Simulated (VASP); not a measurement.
**Cu3Sb: single point with PBEsol**

Cu3Sb:

```xyz
4
Lattice="0.0000 3.1130 3.1130 3.1130 0.0000 3.1130 3.1130 3.1130 0.0000" Properties=species:S:1:pos:R:3 pbc="T T T"
Cu    3.1213    3.1130    3.1130
Cu    1.5854    1.5565    1.5565
Cu    4.6984    4.6694    4.6694
Sb    0.0337    0.0000    0.0000
```

The cell comes from a database or a generator and needn't be the stable form of this composition.

| Item | Value |
| --- | --- |
| Program | VASP 6.6.1 |
| Task | single point |
| Functional | PBEsol |
| Potentials or basis | VASP PAW PBE potentials, release 64 (Cu, Sb) |
| Cutoff | 520 eV |
| k mesh | 5 × 5 × 5 |
| Occupations | methfessel-paxton, width 0.05 eV |
| Spin | no spin polarisation |
| Dipole correction | no |
| Further INCAR settings | ALGO = Fast; EDIFF = 1e-06; NBANDS = 27 |

```json
{
  "Pressure": "-4.1 GPa",
  "Largest force": "0.019 eV/Å",
  "Band gap on the k mesh": "none (metal or under the smearing width)"
}
```

Forces on the atoms (eV/Å):
```
Cu   0.019  0.000  0.000
Cu  -0.009  0.000  0.000
Cu  -0.009  0.000  0.000
Sb   0.000  0.000  0.000
```

Levels at points of the mesh, in eV from the Fermi level:
```
           k point  band 16  band 17  band 18  band 19  band 20  band 21  band 22  band 23
(0.00, 0.00, 0.00)    -2.76    -0.95     0.58     0.58     0.58     2.59     2.59     2.59
```

Wall time 41 s on 1 thread of Intel(R) Xeon(R) Platinum 8488C (Sapphire Rapids), on a shared host, peak memory 0.21 GiB.

Caveat: the PAW data sets were made with another functional, which shifts forces and pressure a little. Spin-orbit coupling is left out, which matters for the levels of Sb.
